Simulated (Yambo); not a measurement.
## AlAs: optical spectrum with PBEsol

AlAs:

```xyz
2
Lattice="0.0000 2.8304 2.8304 2.8304 0.0000 2.8304 2.8304 2.8304 0.0000" Properties=species:S:1:pos:R:3 pbc="T T T"
As    4.2456    4.2456    4.2456
Al    0.0000    0.0000    0.0000
```

| Item | Value |
| --- | --- |
| Program | Yambo 5.3.0 |
| Task | optical spectrum |
| Functional | PBEsol |
| Potentials or basis | PseudoDojo 0.4.1 SR PBEsol standard |
| Cutoff | 1143 eV |
| Density cutoff | 4572 eV |
| k mesh | 16 × 16 × 16 |
| Occupations | fixed |
| Spin | no spin polarisation |
| k mesh of the self-consistent run | 16 × 16 × 16 |
| Direction of the field or of q to 0 | x |
| Broadening | 0.1 eV |
| Kernel | none (independent particles) |
| Top of the energy range | 30 eV |
| Energy points | 300 |
| Correction of the levels | none |
| Bands in the response | 34 |

```json
{
  "Band gap on the k mesh, mean-field level": "1.33 eV, indirect (least direct gap 1.95 eV)",
  "Absorption peak": "4.21 eV",
  "Electronic dielectric constant along the field": "10.11"
}
```

Dielectric function (along the field direction of the input):
```csv
energy (eV),real part,imaginary part
0.30,10.16,0.22
0.80,10.47,0.24
1.30,11.14,0.31
1.81,12.49,0.55
2.31,14.85,1.67
2.81,18.97,4.37
3.31,16.78,10.13
3.81,15.98,22.07
4.31,2.87,28.53
4.82,-4.73,11.33
5.32,-2.14,13.42
5.82,-6.23,9.65
6.32,-5.29,5.55
6.82,-4.69,4.71
7.32,-4.48,3.27
7.83,-3.24,3.18
8.33,-3.18,2.63
8.83,-2.45,1.62
9.33,-2.40,1.75
9.83,-2.03,1.25
10.33,-1.76,0.88
10.84,-1.45,0.82
11.34,-1.15,0.60
11.84,-0.90,0.49
12.34,-0.74,0.40
12.84,-0.58,0.41
13.34,-0.43,0.31
13.85,-0.30,0.34
14.35,-0.23,0.32
14.85,-0.15,0.31
15.35,-0.10,0.29
15.85,-0.02,0.22
16.35,0.05,0.21
16.86,0.12,0.18
17.36,0.17,0.15
17.86,0.25,0.18
18.36,0.21,0.15
18.86,0.29,0.13
19.36,0.32,0.12
19.97,0.37,0.12
```

Energy-loss function:
```
energy (eV)   loss
        0.0  0.002
        1.3  0.002
        2.6  0.008
        3.9  0.032
        5.2  0.080
        6.5  0.106
        7.8  0.154
        9.1  0.215
       10.4  0.253
       11.7  0.406
       13.0  0.857
       14.3  2.053
       15.7  3.855
       17.0  3.595
       18.3  2.599
       19.6  0.916
       20.9  0.522
       22.2  0.294
       23.5  0.241
       24.8  0.193
       26.1  0.104
       27.4  0.080
       28.7  0.050
       30.0  0.036
```

It took 4.8 min on 1 thread of Arm Neoverse V2, on a shared host.

Caveat: independent-particle spectra lack excitons. A hybrid or GW would open this gap; PBEsol tends to underestimate it.
